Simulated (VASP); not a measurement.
# BaZrO3 (Pm-3m) in VASP: density of states with PBE

Aim: the density of states of BaZrO3 with PBE.

Program: VASP 6.6.1. These are calculated values, not measurements. Logs are shortened: lines on timing, memory, paths and dates and some standing lists are left out, and cuts for length are marked.

### Step 1. Starting point

Symmetry: Pm-3m, No. 221, cubic system. Conventional cell: a = 4.227 Å, b = 4.227 Å, c = 4.227 Å, α = 90.00°, β = 90.00°, γ = 90.00°. Ba (site symmetry m-3m) has 12 O at 2.99 Å as nearest neighbours. Zr (site symmetry m-3m) is surrounded by 6 O at 2.11 Å. O (site symmetry 4/mmm) has 2 Zr at 2.11 Å as nearest neighbours.

### Step 2. Density of states, PBE

POSCAR

```
BaZrO3
1.0
    4.2271626521      0.0000000000      0.0000000000
    0.0000000000      4.2271626521      0.0000000000
    0.0000000000      0.0000000000      4.2271626521
Ba Zr O
1 1 3
Direct
    0.0000000000      0.0000000000      0.0000000000
    0.5000000000      0.5000000000      0.5000000000
    0.0000000000      0.5000000000      0.5000000000
    0.5000000000      0.0000000000      0.5000000000
    0.5000000000      0.5000000000      0.0000000000
```

INCAR.step1

```
SYSTEM = BaZrO3
PREC = Accurate
ENCUT = 520
EDIFF = 1E-7
ISMEAR = 0
SIGMA = 0.02
LREAL = .False.
LASPH = .True.
NELM = 60
ALGO = Normal
ISIF = 2
LWAVE = .False.
LCHARG = .True.
LMAXMIX = 4
GGA = PE
NBANDS = 28
```

KPOINTS.step1

```
Automatic mesh
0
Gamma
  6 6 6
  0 0 0
```

INCAR.step2

```
SYSTEM = BaZrO3
PREC = Accurate
ENCUT = 520
EDIFF = 1E-7
ISMEAR = -5
SIGMA = 0.02
LREAL = .False.
LASPH = .True.
NELM = 60
ALGO = Normal
ISIF = 2
LWAVE = .False.
LCHARG = .False.
LMAXMIX = 4
GGA = PE
LORBIT = 11
NEDOS = 1001
ICHARG = 11
```

KPOINTS.step2

```
Automatic mesh
0
Gamma
  9 9 9
  0 0 0
```

Potentials or basis: VASP PAW PBE potentials, release 64 (Ba_sv, Zr_sv, O).

The run is started by

```
cat potpaw_PBE.64/Ba_sv/POTCAR potpaw_PBE.64/Zr_sv/POTCAR potpaw_PBE.64/O/POTCAR > POTCAR
cp INCAR.step1 INCAR
cp KPOINTS.step1 KPOINTS
mpirun -np 1 vasp_std > vasp.out
cp INCAR.step2 INCAR
cp KPOINTS.step2 KPOINTS
mpirun -np 1 vasp_std > vasp.out
```

OUTCAR:

```text
SYSTEM = BaZrO3
   PREC = Accurate
   ENCUT = 520
   EDIFF = 1E-7
   ISMEAR = -5
   LREAL = .False.
   LASPH = .True.
   NELM = 60
   ISIF = 2
   GGA = PE
   LORBIT = 11
   ICHARG = 11

 ion  position               nearest neighbor table
   1  0.000  0.000  0.000-   3 2.99   4 2.99   5 2.99   3 2.99   4 2.99   3 2.99   5 2.99   3 2.99
                             4 2.99   5 2.99   4 2.99   5 2.99   2 3.66   2 3.66   2 3.66   2 3.66
   2  0.500  0.500  0.500-   3 2.11   4 2.11   5 2.11   5 2.11   4 2.11   3 2.11   1 3.66   1 3.66
                             1 3.66   1 3.66   1 3.66   1 3.66   1 3.66   1 3.66
   3  0.000  0.500  0.500-   2 2.11   2 2.11   1 2.99   1 2.99   1 2.99   1 2.99
   4  0.500  0.000  0.500-   2 2.11   2 2.11   1 2.99   1 2.99   1 2.99   1 2.99
   5  0.500  0.500  0.000-   2 2.11   2 2.11   1 2.99   1 2.99   1 2.99   1 2.99

  LATTYP: Found a simple cubic cell.
 ALAT       =     4.2271626521

  Lattice vectors:

 A1 = (   4.2271626521,   0.0000000000,   0.0000000000)
 A2 = (   0.0000000000,   4.2271626521,   0.0000000000)
 A3 = (   0.0000000000,   0.0000000000,   4.2271626521)

Analysis of symmetry for initial positions (statically):
=====================================================================
 Subroutine PRICEL returns:
 Original cell was already a primitive cell.

 Routine SETGRP: Setting up the symmetry group for a
 simple cubic supercell.

 Subroutine GETGRP returns: Found 48 space group operations
 (whereof 48 operations were pure point group operations)
 out of a pool of 48 trial point group operations.

The static configuration has the point symmetry O_h .

Analysis of symmetry for dynamics (positions and initial velocities):
=====================================================================
 Subroutine PRICEL returns:
 Original cell was already a primitive cell.

 Routine SETGRP: Setting up the symmetry group for a
 simple cubic supercell.

 Subroutine GETGRP returns: Found 48 space group operations
 (whereof 48 operations were pure point group operations)
 out of a pool of 48 trial point group operations.

The dynamic configuration has the point symmetry O_h .

 Subroutine INISYM returns: Found 48 space group operations
 (whereof 48 operations are pure point group operations),
 and found     1 'primitive' translations

----------------------------------------------------------------------------------------

                                     Primitive cell

  volume of cell :      75.5348

  direct lattice vectors                    reciprocal lattice vectors
     4.227162652  0.000000000  0.000000000     0.236565300  0.000000000  0.000000000
     0.000000000  4.227162652  0.000000000     0.000000000  0.236565300  0.000000000
     0.000000000  0.000000000  4.227162652     0.000000000  0.000000000  0.236565300

  length of vectors
     4.227162652  4.227162652  4.227162652     0.236565300  0.236565300  0.236565300

  position of ions in fractional coordinates (direct lattice)
     0.000000000  0.000000000  0.000000000
     0.500000000  0.500000000  0.500000000
     0.000000000  0.500000000  0.500000000
     0.500000000  0.000000000  0.500000000
     0.500000000  0.500000000  0.000000000

  ion indices of the primitive-cell ions
   primitive index   ion index
                 1           1
                 2           2
                 3           3
                 4           4
                 5           5

----------------------------------------------------------------------------------------

 KPOINTS: Automatic mesh

Automatic generation of k-mesh.
 Grid dimensions read from file:
 generate k-points for:    9    9    9

 Generating k-lattice:

  Cartesian coordinates                     Fractional coordinates (reciprocal lattice)
     0.026285033  0.000000000  0.000000000     0.111111111  0.000000000  0.000000000
     0.000000000  0.026285033  0.000000000     0.000000000  0.111111111  0.000000000
     0.000000000  0.000000000  0.026285033     0.000000000  0.000000000  0.111111111

  Length of vectors
     0.026285033  0.026285033  0.026285033

  Shift w.r.t. Gamma in fractional coordinates (k-lattice)
     0.000000000  0.000000000  0.000000000

 TETIRR: Found    353 inequivalent tetrahedra from     4374

 Subroutine IBZKPT returns following result:
 ===========================================

 Found     35 irreducible k-points:

 Following reciprocal coordinates:
            Coordinates               Weight
  0.000000  0.000000  0.000000      1.000000
  0.111111  0.000000  0.000000      6.000000
  0.222222  0.000000  0.000000      6.000000
  0.333333  0.000000  0.000000      6.000000
  0.444444  0.000000  0.000000      6.000000
  0.111111  0.111111  0.000000     12.000000
[... 16 lines left out ...]
  0.333333  0.333333  0.111111     24.000000
  0.444444  0.333333  0.111111     48.000000
 [... further k-points ...]
   k-points           NKPTS =     35   k-points in BZ     NKDIM =     35   number of bands    NBANDS=     24
   number of dos      NEDOS =   1001   number of ions     NIONS =      5
   total plane-waves  NPLWV =  32768
   dimension x,y,z NGX =    32 NGY =   32 NGZ =   32
   dimension x,y,z NGXF=    64 NGYF=   64 NGZF=   64
   ions per type =               1   1   3
   NGX,Y,Z   is equivalent  to a cutoff of  12.58, 12.58, 12.58 a.u.
   NGXF,Y,Z  is equivalent  to a cutoff of  25.17, 25.17, 25.17 a.u.
 SYSTEM =  BaZrO3
   PREC   = accura    normal or accurate (medium, high low for compatibility)
   ISTART =      0    job   : 0-new  1-cont  2-samecut
   ICHARG =     11    charge: 1-file 2-atom 10-const
   ISPIN  =      1    spin polarized calculation?
   LNONCOLLINEAR =      F non collinear calculations
   LSORBIT =      F    spin-orbit coupling
   LASPH  =      T    aspherical Exc in radial PAW
   ENCUT  =  520.0 eV  38.22 Ry    6.18 a.u.   7.86  7.86  7.86*2*pi/ulx,y,z
   NELM   =     60;   NELMIN=  2; NELMDL=  0     # of ELM steps
   EDIFF  = 0.1E-06   stopping-criterion for ELM
   LREAL  =      F    real-space projection
   EDIFFG = 0.1E-05   stopping-criterion for IOM
   NSW    =      0    number of steps for IOM
   IBRION =     -1    ionic relax: 0-MD 1-quasi-New 2-CG
   NFREE  =      0    steps in history (QN), initial steepest desc. (CG)
   ISIF   =      2    stress and relaxation
   ISYM   =      2    0-nonsym 1-usesym 2-fastsym
   POTIM  = 0.5000    time-step for ionic-motion
   TEBEG  =    0.0;   TEEND  =   0.0 temperature during run
   PSTRESS=    0.0 pullay stress
   NELECT =      40.0000    total number of electrons
   NUPDOWN=      -1.0000    fix difference up-down
   EMIN   =  10.00;   EMAX   =-10.00  energy-range for DOS
   EFERMI =   0.00;   METHOD = LEGACY
   ISMEAR =    -5;   SIGMA  =   0.02  broadening in eV -4-tet -1-fermi 0-gaus
   EFERMI_NEDOS =   21; number of points for ismear=-14 and -15
   IALGO  =     38    algorithm
   IMIX   =      4    mixing-type and parameters
     AMIX     =   0.40;   BMIX     =  1.00
     AMIX_MAG =   1.60;   BMIX_MAG =  1.00
  volume/ion in A,a.u.               =      15.11       101.95
  Fermi-wavevector in a.u.,A,eV,Ry     =   1.324481  2.502907 23.868034  1.754251
  Thomas-Fermi vector in A             =   2.454013
   LORBIT       =     11    0 simple, 1 ext, 2 COOP (PROOUT), +10 PAW based schemes
   GGA     = PE    functional components
   LHFCALC =     F    Hartree Fock is set to
   AEXX    =    0.0000 exact exchange contribution
   IVDW    =     0    specifies the selected vdW correction
   LEPSILON=     F    determine dielectric tensor
   LRPA    =     F    only Hartree local field effects (RPA)
 non-spin polarized calculation
 Fermi weights with tetrahedron method with Bloechl corrections
  energy-cutoff  :      520.00
  volume of cell :       75.53
 maximum number of plane-waves:      2046
 NGX is ok and might be reduce to    32

 number of electron      39.9999986 magnetization

 Free energy of the ion-electron system (eV)
  ---------------------------------------------------
  ext. energy  EPLUGINS =         0.00000000
  ---------------------------------------------------
  free energy    TOTEN  =       -41.72374985 eV

  energy without entropy =      -41.72374985  energy(sigma->0) =      -41.72374985

 E-fermi :   3.5894     XC(G=0): -10.6428

 val. band max:        3.5767704331   @ k =   0.4444   0.4444   0.4444
 cond. band min:       6.7414746201   @ k =   0.0000   0.0000   0.0000
 fundamental gap:      3.1647041870
 Fermi energy:         3.5893632479

 k-point     1 :       0.0000    0.0000    0.0000
  band No.  band energies     occupation
      1     -43.5696      2.00000
      2     -21.7861      2.00000
      3     -21.6968      2.00000
      4     -21.6968      2.00000
      5     -21.6968      2.00000
      6     -12.7183      2.00000
[... 16 lines left out ...]
     23       6.7415      0.00000
     24       8.2299      0.00000

 k-point     2 :       0.1111    0.0000    0.0000
  band No.  band energies     occupation
      1     -43.5693      2.00000
      2     -21.8295      2.00000
      3     -21.6961      2.00000
      4     -21.6961      2.00000
      5     -21.6737      2.00000
      6     -12.7092      2.00000
[... 16 lines left out ...]
     23       7.0184      0.00000
     24       8.4262      0.00000

 k-point     3 :       0.2222    0.0000    0.0000
  band No.  band energies     occupation
      1     -43.5684      2.00000
      2     -21.9119      2.00000
      3     -21.6943      2.00000
      4     -21.6943      2.00000
      5     -21.6412      2.00000
      6     -12.7417      2.00000
[... 16 lines left out ...]
     23       7.6977      0.00000
     24       8.9193      0.00000

 k-point     4 :       0.3333    0.0000    0.0000
  band No.  band energies     occupation
      1     -43.5675      2.00000
      2     -21.9921      2.00000
      3     -21.6923      2.00000
      4     -21.6923      2.00000
      5     -21.6157      2.00000
      6     -12.8065      2.00000
[... 16 lines left out ...]
     23       8.4908      0.00000
     24       9.4909      0.00000

 k-point     5 :       0.4444    0.0000    0.0000
  band No.  band energies     occupation
      1     -43.5668      2.00000
      2     -22.0408      2.00000
      3     -21.6910      2.00000
      4     -21.6910      2.00000
      5     -21.6013      2.00000
      6     -12.8528      2.00000
[... 16 lines left out ...]
     23       9.0658      0.00000
     24       9.8886      0.00000

 k-point     6 :       0.1111    0.1111    0.0000
  band No.  band energies     occupation
      1     -43.5690      2.00000
      2     -21.8482      2.00000
      3     -21.7229      2.00000
      4     -21.6954      2.00000
      5     -21.6483      2.00000
      6     -12.6866      2.00000
[... 16 lines left out ...]
     23       7.2213      0.00000
     24       8.6298      0.00000
[... 379 lines left out ...]
 k-point    21 :       0.3333    0.2222    0.1111
  band No.  band energies     occupation
      1     -43.5660      2.00000
      2     -21.9472      2.00000
      3     -21.7975      2.00000
      4     -21.7210      2.00000
      5     -21.6234      2.00000
      6     -12.5628      2.00000
[... 16 lines left out ...]
     23       8.7491      0.00000
     24      10.2370      0.00000

 k-point    22 :       0.4444    0.2222    0.1111
  band No.  band energies     occupation
      1     -43.5653      2.00000
      2     -21.9862      2.00000
      3     -21.7860      2.00000
      4     -21.7163      2.00000
      5     -21.6356      2.00000
      6     -12.5772      2.00000
[... 16 lines left out ...]
     23       9.2227      0.00000
     24      10.5483      0.00000

 k-point    23 :       0.3333    0.3333    0.1111
  band No.  band energies     occupation
      1     -43.5650      2.00000
      2     -21.9267      2.00000
      3     -21.8584      2.00000
      4     -21.7179      2.00000
      5     -21.6445      2.00000
      6     -12.5062      2.00000
[... 16 lines left out ...]
     23       9.1164      0.00000
     24      10.5868      0.00000

 k-point    24 :       0.4444    0.3333    0.1111
  band No.  band energies     occupation
      1     -43.5644      2.00000
      2     -21.9450      2.00000
      3     -21.8599      2.00000
      4     -21.7142      2.00000
      5     -21.6654      2.00000
      6     -12.4883      2.00000
[... 16 lines left out ...]
     23       9.5371      0.00000
     24      10.3834      0.00000

 [... further k-points ...]

------------------------ aborting loop because EDIFF is reached ----------------------------------------

  FORCE on cell =-STRESS in cart. coord.  units (eV):
  Direction    XX          YY          ZZ          XY          YZ          ZX
  --------------------------------------------------------------------------------------
  -------------------------------------------------------------------------------------
  Total        0.4435382      0.4435382      0.4435382     -0.0000000      0.0000000     -0.0000000
  in kB        9.4079451      9.4079451      9.4079451     -0.0000000      0.0000000     -0.0000000
  external PRESSURE =       9.4079451 kB  Pullay stress =       0.0000000 kB

 VOLUME and BASIS-vectors are now :
 -----------------------------------------------------------------------------
  energy-cutoff  :      520.00
  volume of cell :       75.53
      direct lattice vectors                 reciprocal lattice vectors
     4.227162652  0.000000000  0.000000000     0.236565300  0.000000000  0.000000000
     0.000000000  4.227162652  0.000000000     0.000000000  0.236565300  0.000000000
     0.000000000  0.000000000  4.227162652     0.000000000  0.000000000  0.236565300

 POSITION                                       TOTAL-FORCE (eV/Angst)
 -----------------------------------------------------------------------------------
      0.00000      0.00000      0.00000         0.000000      0.000000      0.000000
      2.11358      2.11358      2.11358         0.000000      0.000000      0.000000
      0.00000      2.11358      2.11358         0.000000      0.000000      0.000000
      2.11358      0.00000      2.11358         0.000000      0.000000      0.000000
      2.11358      2.11358      0.00000         0.000000      0.000000      0.000000
 -----------------------------------------------------------------------------------
    total drift:                                0.000000     -0.000000     -0.000000

  FREE ENERGIE OF THE ION-ELECTRON SYSTEM (eV)
  ---------------------------------------------------
  free  energy   TOTEN  =       -41.7237498523 eV

  energy  without entropy=      -41.7237498523  energy(sigma->0) =      -41.72374985

 total charge

# of ion       s       p       d       tot
------------------------------------------
    1        2.000   5.632   0.257   7.889
    2        2.193   6.077   1.398   9.668
    3        1.560   3.474   0.000   5.035
    4        1.560   3.474   0.000   5.035
    5        1.560   3.474   0.000   5.035
--------------------------------------------------
tot          8.875  22.132   1.655  32.662
```

It took 37 s on 1 thread of Intel Xeon Platinum 8488C (Sapphire Rapids), shared host; peak memory 0.21 GiB.

What came out:

* Valence electrons inside the program's atomic spheres: Ba 7.89; Zr 9.67; O 5.04

States per cell in windows of 0.5 eV (zero at the valence-band top; states under -8 eV left out):
```csv
from (eV),total,Zr2_d,O3_p,O4_p,O5_p,Ba1_d,Ba1_p
-8.0,0.00,0.00,0.00,0.00,0.00,0.00,0.00
-7.5,0.00,0.00,0.00,0.00,0.00,0.00,0.00
-7.0,0.00,0.00,0.00,0.00,0.00,0.00,0.00
-6.5,0.00,0.00,0.00,0.00,0.00,0.00,0.00
-6.0,0.00,0.00,0.00,0.00,0.00,0.00,0.00
-5.5,0.00,0.00,0.00,0.00,0.00,0.00,0.00
-5.0,0.00,0.00,0.00,0.00,0.00,0.00,0.00
-4.5,0.00,0.00,0.00,0.00,0.00,0.00,0.00
-4.0,0.70,0.18,0.12,0.12,0.12,0.00,0.00
-3.5,2.42,0.40,0.41,0.41,0.41,0.02,0.01
-3.0,1.60,0.19,0.27,0.27,0.27,0.02,0.02
-2.5,3.46,0.34,0.58,0.58,0.58,0.07,0.10
-2.0,2.65,0.15,0.49,0.49,0.49,0.06,0.04
-1.5,1.60,0.03,0.32,0.32,0.32,0.02,0.02
-1.0,3.88,0.06,0.85,0.85,0.85,0.04,0.05
-0.5,2.11,0.01,0.49,0.49,0.49,0.02,0.01
0.0,0.00,0.00,0.00,0.00,0.00,0.00,0.00
0.5,0.00,0.00,0.00,0.00,0.00,0.00,0.00
1.0,0.00,0.00,0.00,0.00,0.00,0.00,0.00
1.5,0.00,0.00,0.00,0.00,0.00,0.00,0.00
2.0,0.00,0.00,0.00,0.00,0.00,0.00,0.00
2.5,0.00,0.00,0.00,0.00,0.00,0.00,0.00
3.0,0.07,0.04,0.00,0.00,0.00,0.00,0.00
3.5,0.54,0.34,0.01,0.01,0.01,0.02,0.00
4.0,0.70,0.42,0.02,0.02,0.02,0.03,0.00
4.5,0.88,0.51,0.03,0.03,0.03,0.05,0.00
5.0,2.46,1.39,0.12,0.12,0.12,0.16,0.00
5.5,1.74,0.80,0.07,0.07,0.07,0.26,0.00
6.0,0.73,0.18,0.03,0.03,0.03,0.23,0.00
6.5,1.35,0.24,0.06,0.06,0.06,0.49,0.00
7.0,0.12,0.01,0.00,0.00,0.00,0.05,0.00
7.5,0.00,0.00,0.00,0.00,0.00,0.00,0.00
```

The run has no spin-orbit coupling, so splittings on Ba are missing.
